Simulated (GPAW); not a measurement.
# Ti (P6_3/mmc) in GPAW: further runs, part 3 of 3

GPAW 26.7.0. The steps go on from the part before.

## (4) Relaxation of cell and atoms, PBEsol, target pressure 5 GPa, at which the enthalpy is minimised

Contents of run.py:

```python
from ase import Atoms
from ase.filters import FrechetCellFilter
from ase.io import write
from ase.optimize import BFGS
from ase.units import GPa
from gpaw import GPAW, PW, setup_paths

setup_paths.insert(0, '.')

atoms = Atoms(['Ti', 'Ti'],
              cell=[[2.95, 0.0, 0.0],
                    [-1.475, 2.5547749412, 0.0],
                    [0.0, 0.0, 4.68]],
              scaled_positions=[[0.6666666667, 0.3333333333, 0.75],
                                [0.3333333333, 0.6666666667, 0.25]],
              pbc=True)

calc = GPAW(mode=PW(600),
            xc='PBEsol',
            kpts={'size': (8, 8, 4), 'gamma': True},
            occupations={'name': 'fermi-dirac', 'width': 0.05},
            nbands=24,
            convergence={'density': 1e-05, 'forces': 0.0001},
            maxiter=150,
            txt='gpaw.txt')
atoms.calc = calc
opt = BFGS(FrechetCellFilter(atoms, scalar_pressure=5 * GPa), trajectory='relax.traj', logfile='-')
done = opt.run(fmax=0.02, steps=60)
calc.write('gs.gpw')
write('result.traj', atoms)
print('Converged:', done)
print('Cell:', atoms.cell.cellpar().round(4))
print('Volume:', round(atoms.get_volume(), 4))
print(atoms.get_scaled_positions().round(5))
```

Potentials or basis: PAW data sets generated in the run's folder for this functional, pw.

The run is started by

```bash
> gpaw-setup -f PBEsol Ti
> OMP_NUM_THREADS=1 python run.py
```

gpaw.txt:

```text
__  _  _
 | _ |_)|_||  |
 |__||  | ||/\| - 26.7.0

Input parameters:
  mode=PW(ecut=600.0),
  convergence={'density': 1e-05, 'forces': 0.0001},
  kpts=MonkhorstPack(size=(8, 8, 4), gamma=True),
  maxiter=150,
  nbands=24,
  occupations=Occupations(name='fermi-dirac', width=0.05),
  xc=XC(name='PBEsol')

Diagonalizing LCAO Hamiltonian
Converting LCAO to pw mode

          Ti

        Ti

Atoms  # Å, Bohr magnetons
|   | symbol |         x |        y |        z |    initial magnetic moments |
|---|--------|-----------|----------|----------|-----------------------------|
| 0 |     Ti |  1.475000 | 0.851592 | 3.510000 | ( 0.0000,  0.0000,  0.0000) |
| 1 |     Ti | -0.000000 | 1.703183 | 1.170000 | ( 0.0000,  0.0000,  0.0000) |

Unit cell  # Å
| periodic |         x |        y |        z |  lengths |     angles |
|----------|-----------|----------|----------|----------|------------|
|      yes |  2.950000 | 0.000000 | 0.000000 | 2.950000 |  90.000000 |
|      yes | -1.475000 | 2.554775 | 0.000000 | 2.950000 |  90.000000 |
|      yes |  0.000000 | 0.000000 | 4.680000 | 4.680000 | 120.000000 |

Number of symmetries: 12
Symmetry operations  # r_c * U_cc + t_c -> r_c
|    | kind |            matrix            |
|----|------|------------------------------|
|  0 |  σ   |  1, 1, 0,  0,-1, 0,  0, 0, 1 |
|  1 |  S6  |  1, 1, 0, -1, 0, 0,  0, 0,-1 |
|  2 |  E   |  1, 0, 0,  0, 1, 0,  0, 0, 1 |
|  3 |  C2  |  1, 0, 0, -1,-1, 0,  0, 0,-1 |
|  4 |  C2  |  0, 1, 0,  1, 0, 0,  0, 0,-1 |
|  5 |  C3  |  0, 1, 0, -1,-1, 0,  0, 0, 1 |
|  6 |  S6  |  0,-1, 0,  1, 1, 0,  0, 0,-1 |
|  7 |  σ   |  0,-1, 0, -1, 0, 0,  0, 0, 1 |
|  8 |  σ   | -1, 0, 0,  1, 1, 0,  0, 0, 1 |
[... 173 lines left out ...]
Stress tensor  # eV/Ang^3
|        x |        y |        z |
|----------|----------|----------|
| 0.038153 | 0.000000 | 0.000000 |
| 0.000000 | 0.038153 | 0.000000 |
| 0.000000 | 0.000000 | 0.043684 |

Forces  # eV/Ang
|       x |       y |        z |
|---------|---------|----------|
| 0.00000 | 0.00000 |  0.00001 |  # Ti   0
| 0.00000 | 0.00000 | -0.00001 |  # Ti   1

Interpolating wave functions to new cell

          Ti
[... 197 lines left out ...]
No gap
No difference between direct/indirect transitions

Stress tensor  # eV/Ang^3
|        x |         y |        z |
|----------|-----------|----------|
| 0.020652 | -0.000000 | 0.000000 |
| 0.000000 |  0.020652 | 0.000000 |
| 0.000000 |  0.000000 | 0.026446 |

Forces  # eV/Ang
|        x |        y |        z |
|----------|----------|----------|
|  0.00000 | -0.00000 | -0.00002 |  # Ti   0
| -0.00000 | -0.00000 |  0.00002 |  # Ti   1
[... 7 lines left out ...]
Atoms  # Å, Bohr magnetons
|   | symbol |         x |        y |        z |    initial magnetic moments |
|---|--------|-----------|----------|----------|-----------------------------|
| 0 |     Ti |  1.427380 | 0.824098 | 3.385197 | ( 0.0000,  0.0000,  0.0000) |
| 1 |     Ti | -0.000000 | 1.648197 | 1.128400 | ( 0.0000,  0.0000,  0.0000) |

Unit cell  # Å
| periodic |         x |        y |         z |  lengths |     angles |
|----------|-----------|----------|-----------|----------|------------|
|      yes |  2.854760 | 0.000000 |  0.000000 | 2.854760 |  90.000000 |
|      yes | -1.427380 | 2.472295 | -0.000000 | 2.854760 |  90.000000 |
|      yes | -0.000000 | 0.000000 |  4.513597 | 4.513597 | 120.000000 |

Number of symmetries: 12
Symmetry operations  # r_c * U_cc + t_c -> r_c
|    | kind |            matrix            |
|----|------|------------------------------|
|  0 |  σ   |  1, 1, 0,  0,-1, 0,  0, 0, 1 |
|  1 |  S6  |  1, 1, 0, -1, 0, 0,  0, 0,-1 |
|  2 |  E   |  1, 0, 0,  0, 1, 0,  0, 0, 1 |
|  3 |  C2  |  1, 0, 0, -1,-1, 0,  0, 0,-1 |
|  4 |  C2  |  0, 1, 0,  1, 0, 0,  0, 0,-1 |
|  5 |  C3  |  0, 1, 0, -1,-1, 0,  0, 0, 1 |
|  6 |  S6  |  0,-1, 0,  1, 1, 0,  0, 0,-1 |
|  7 |  σ   |  0,-1, 0, -1, 0, 0,  0, 0, 1 |
|  8 |  σ   | -1, 0, 0,  1, 1, 0,  0, 0, 1 |
[... 173 lines left out ...]
Stress tensor  # eV/Ang^3
|         x |         y |         z |
|-----------|-----------|-----------|
| -0.037582 |  0.000000 |  0.000000 |
|  0.000000 | -0.037582 |  0.000000 |
|  0.000000 |  0.000000 | -0.034171 |

Forces  # eV/Ang
|        x |       y |        z |
|----------|---------|----------|
| -0.00000 | 0.00000 |  0.00002 |  # Ti   0
|  0.00000 | 0.00000 | -0.00002 |  # Ti   1

Interpolating wave functions to new cell

          Ti
[... 413 lines left out ...]
Stress tensor  # eV/Ang^3
|         x |         y |         z |
|-----------|-----------|-----------|
| -0.032140 |  0.000000 |  0.000000 |
|  0.000000 | -0.032140 | -0.000000 |
|  0.000000 | -0.000000 | -0.029144 |

Forces  # eV/Ang
|        x |       y |        z |
|----------|---------|----------|
| -0.00000 | 0.00000 | -0.00001 |  # Ti   0
|  0.00000 | 0.00000 |  0.00001 |  # Ti   1

Interpolating wave functions to new cell

          Ti
[... 199 lines left out ...]
Stress tensor  # eV/Ang^3
|         x |         y |         z |
|-----------|-----------|-----------|
| -0.031375 |  0.000000 |  0.000000 |
|  0.000000 | -0.031375 | -0.000000 |
| -0.000000 | -0.000000 | -0.031312 |

Forces  # eV/Ang
|       x |        y |        z |
|---------|----------|----------|
| 0.00000 | -0.00000 |  0.00001 |  # Ti   0
| 0.00000 |  0.00000 | -0.00001 |  # Ti   1

# Writing to gs.gpw (mode='')
```

stdout:

```text
Step          Energy          fmax
BFGS:    0      -13.238518        1.320758
BFGS:    1      -13.292023        0.989753
BFGS:    2      -13.342057        0.101534
BFGS:    3      -13.343835        0.039370
BFGS:    4      -13.343863        0.033069
BFGS:    5      -13.343891        0.002686
Converged: True
Cell: [  2.8637   2.8637   4.5114  90.      90.     120.    ]
Volume: 32.0413
[[0.66667 0.33333 0.75   ]
 [0.33333 0.66667 0.25   ]]
```

Wall time 4 min (1 thread of Intel Xeon at 2.50GHz (Skylake/Cascade Lake), shared host); peak memory 0.24 GiB.

What came out:

| Property | Result |
| --- | --- |
| Free energy | -14.3438 eV |
| Relaxed volume | 16.02 Å³/atom |
| Relaxed cell | a = 2.864 Å, b = 2.864 Å, c = 4.511 Å, α = 90.00°, β = 90.00°, γ = 120.00° |
| Space group after relaxing (to 0.05 Å) | P6_3/mmc (No. 194) |
| Energy change on relaxing (the enthalpy is what falls) | -2.8 meV/atom |
| Ionic steps | 6 |
| Pressure after relaxing | 5.0 GPa |
| Band gap on the k mesh | none (metal or under the smearing width) |

The path:
| step | energy change (eV) | largest force (eV/Å) | pressure (GPa) | volume (Å³) |
| --- | --- | --- | --- | --- |
| 1 | 0.0000 | 0.0000 | -6.41 | 35.27 |
| 2 | -0.0246 | 0.0000 | -3.62 | 34.33 |
| 3 | 0.0019 | 0.0000 | 5.84 | 31.86 |
| 4 | -0.0059 | 0.0000 | 4.97 | 32.05 |
| 5 | -0.0058 | 0.0000 | 4.99 | 32.05 |
| 6 | -0.0057 | 0.0000 | 5.02 | 32.04 |

Final structure:
```
Ti
1.0
     2.86375    0.00000    0.00000
    -1.43187    2.48008    0.00000
     0.00000    0.00000    4.51138
Ti
2
Direct
  0.66667 0.33333 0.75000
  0.33333 0.66667 0.25000
```

Caveat: the real-space grid changes only in steps as the cell moves.

## (5) Relaxation of cell and atoms, PBEsol, target pressure 10 GPa, at which the enthalpy is minimised

Edit run.py of step 4 so:

```diff
@@ -26,3 +26,3 @@
 atoms.calc = calc
-opt = BFGS(FrechetCellFilter(atoms, scalar_pressure=5 * GPa), trajectory='relax.traj', logfile='-')
+opt = BFGS(FrechetCellFilter(atoms, scalar_pressure=10 * GPa), trajectory='relax.traj', logfile='-')
 done = opt.run(fmax=0.02, steps=60)
```

The run is started by

```bash
> gpaw-setup -f PBEsol Ti
> OMP_NUM_THREADS=1 python run.py
```

Wall time 3.5 min (1 thread of Intel Xeon at 2.50GHz (Skylake/Cascade Lake), shared host); peak memory 0.23 GiB.

It converged, with:

```
Free energy                                            : -14.2875 eV
Relaxed volume                                         : 15.49 Å³/atom
Relaxed cell                                           : a = 2.829 Å, b = 2.829 Å, c = 4.469 Å, α = 90.00°, β = 90.00°, γ = 120.00°
Space group after relaxing (to 0.05 Å)                 : P6_3/mmc (No. 194)
Energy change on relaxing (the enthalpy is what falls) : +25.3 meV/atom
Ionic steps                                            : 6
Pressure after relaxing                                : 10.1 GPa
Band gap on the k mesh                                 : none (metal or under the smearing width)
```

Stress tensor (GPa, compression positive):
```
10.15  0.00  0.00
 0.00 10.15  0.00
 0.00  0.00  9.92
```

Step by step:
```tsv
step	energy change (eV)	largest force (eV/Å)	pressure (GPa)	volume (Å³)
1	0.0000	0.0000	-6.41	35.27
2	-0.0300	0.0000	-2.30	33.93
3	0.0712	0.0000	11.54	30.70
4	0.0484	0.0000	9.91	31.01
5	0.0496	0.0000	10.00	30.99
6	0.0506	0.0000	10.08	30.98
```

Final structure:
```
CELL_PARAMETERS angstrom
2.82924 0.00000 0.00000
-1.41462 2.45019 0.00000
0.00000 0.00000 4.46861
ATOMIC_POSITIONS crystal
Ti 0.66667 0.33333 0.75000
Ti 0.33333 0.66667 0.25000
```

Levels at points of the mesh, in eV from the Fermi level:
```csv
k point,band 10,band 11,band 12,band 13,band 14,band 15
"(0.00, 0.00, 0.00)",-3.01,0.79,0.79,0.97,1.12,1.39
"(0.00, 0.00, 0.50)",-4.43,0.07,0.07,0.68,0.68,0.68
"(0.50, 0.50, 0.00)",-2.52,-2.20,-0.52,0.44,0.72,1.34
"(0.50, 0.50, 0.50)",-2.90,-0.99,-0.99,1.64,1.64,1.92
```

Caveat: the real-space grid changes only in steps as the cell moves.

## (6) The runs side by side

| cell | target pressure | gap on the mesh (eV) | pressure (GPa) |
| --- | --- | --- | --- |
| relaxed | - | none | 0.0 |
| relaxed to 2 GPa | 2 GPa | none | 2.0 |
| relaxed to 5 GPa | 5 GPa | none | 5.0 |
| relaxed to 10 GPa | 10 GPa | none | 10.1 |

Alike in all rows: task relaxation of cell and atoms; level PBEsol; potentials or basis PAW data sets generated in the run's folder for this functional, pw; no spin polarisation; k mesh 8 × 8 × 4; cutoff (eV) 600; smearing fermi-dirac 0.05 eV.

Caveats: the real-space grid changes only in steps as the cell moves.

Total energies depend on the potentials used, so only differences within one code and one set of settings carry meaning.
